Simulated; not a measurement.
## HgBr2: equation of state with PBE

HgBr2:

```
CELL_PARAMETERS angstrom
2.31400 -3.40100 0.00000
2.31400 3.40100 0.00000
0.00000 0.00000 12.47600
ATOMIC_POSITIONS crystal
Hg 0.83130 0.16870 0.00410
Hg 0.16870 0.83130 0.50410
Br 0.43630 0.56370 0.37330
Br 0.56370 0.43630 0.87330
Br 0.09940 0.90060 0.13460
Br 0.90060 0.09940 0.63460
```

| Item | Value |
| --- | --- |
| Program | unnamed code |
| Task | equation of state |
| Functional | PBE |
| Potentials or basis | built-in PAW |
| Cutoff | 420 eV |
| Density cutoff | 1680 eV |
| k mesh | 7 × 7 × 3 |
| Occupations | fermi-dirac, width 0.05 eV |
| Spin | no spin polarisation |

* Equilibrium volume: 35.32 Å³/atom (rough: see the caveat)
* Bulk modulus at fixed shape and positions: 30 GPa (rough)

Energy against volume, from the lowest point:
```tsv
volume (Å³/atom)	energy (meV/atom)
30.765	70.70
31.419	49.36
32.074	32.42
32.728	19.42
33.383	9.93
34.037	3.57
34.692	0.00
```

All runs of the series together: 68 s on 2 threads of Arm Neoverse V2, on a shared host.

Caveat: the minimum lies near or beyond the end of the volumes run; the cell was scaled at fixed shape and fractional positions, which overstates the stiffness of a crystal with free parameters, most of all of layers and chains; this functional lacks dispersion, which binds the layers, so the pressure and a relaxed spacing across them are unreliable. The run has no spin-orbit coupling, so splittings on Hg are missing.
